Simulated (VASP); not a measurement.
A run of VASP 6.6.1:

The input INCAR:

```
SYSTEM = ZrP
ALGO = Normal ; EDIFF = 1E-6
EDIFFG = -0.01 ; ENCUT = 600
GGA = CA ; IBRION = 2
ISIF = 3 ; ISMEAR = 1
KPAR = 2 ; LASPH = .True.
LCHARG = .False. ; LREAL = .False.
LWAVE = .False. ; NELM = 80
NSW = 90 ; PREC = Accurate
SIGMA = 0.1
```

Contents of KPOINTS:

```
k-points
0
Gamma
  12 12 3
  0 0 0
```

Contents of POSCAR:

```
ZrP
1.0
    3.7087088532      0.0000000000      0.0000000000
   -1.8543544266      3.2118360821      0.0000000000
    0.0000000000      0.0000000000     12.5677803300
Zr P
4 4
Direct
    0.3333333300      0.6666666700      0.3841500200
    0.6666666700      0.3333333300      0.8841500200
    0.6666666700      0.3333333300      0.6158499800
    0.3333333300      0.6666666700      0.1158499800
    0.6666666700      0.3333333300      0.2500000000
    0.3333333300      0.6666666700      0.7500000000
    0.0000000000      0.0000000000      0.5000000000
    0.0000000000      0.0000000000      0.0000000000
```

Potentials or basis: VASP PAW LDA potentials, release 64 (Zr_sv, P).

Run with:

```bash
$ cat potpaw_LDA.64/Zr_sv/POTCAR potpaw_LDA.64/P/POTCAR > POTCAR
$ mpirun -np 2 vasp_std > vasp.out
```

Hardware: 2 MPI ranks on Intel(R) Xeon(R) Platinum 8488C (Sapphire Rapids), on a shared host.

Question: How long does it take, and how much memory?

Answer: Wall time 8.3 min on 2 MPI ranks on Intel(R) Xeon(R) Platinum 8488C (Sapphire Rapids), with other jobs on the host, peak memory 0.36 GiB a rank. Counts: scf iterations 59, k points 38, ion steps 8.
